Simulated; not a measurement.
Ni: the effect of functional

Crystal: Ni.

```
Ni
1.0
     2.49604    0.00000    0.00000
    -1.24802    2.16163    0.00000
     0.00000    0.00000    4.15269
Ni
2
Direct
  0.66667 0.33333 0.75000
  0.33333 0.66667 0.25000
```

This isn't the form of Ni at room conditions, which is fcc.

The cell isn't the ideal one: volume scaled by 1.06.

Alike in all runs:

| Item | Value |
| --- | --- |
| Program | unnamed code |
| Task | single point |
| Potentials or basis | all-electron LAPW, scalar-relativistic |
| Cutoff | 308 eV (chosen from the basis error) |
| Basis error allowed | 0.001 eV/atom |
| k mesh | 12 × 12 × 7 |
| Occupations | fermi-dirac, width 0.05 eV |
| Spin | collinear spin, ferromagnetic start |
| Starting moments | [1.0, 1.0] μB |

One run gave: pressure -13.7 GPa; moment 1.35 μB. Which functional did it use?
A. PBEsol
B. r2SCAN
C. LDA

A.

```csv
functional,pressure (GPa),moment (μB)
LDA,-20.8,1.29
PBEsol,-13.7,1.35
r2SCAN,-10.8,1.55
```

Wall times with 2 atoms in the input: LDA single point, 17 s; PBEsol single point, 22 s; r2SCAN single point, 48 s. They ran on 2 threads of Arm Neoverse V1. This isn't a like-for-like benchmark. The hosts were shared, so the times are rough. The program was a development build.
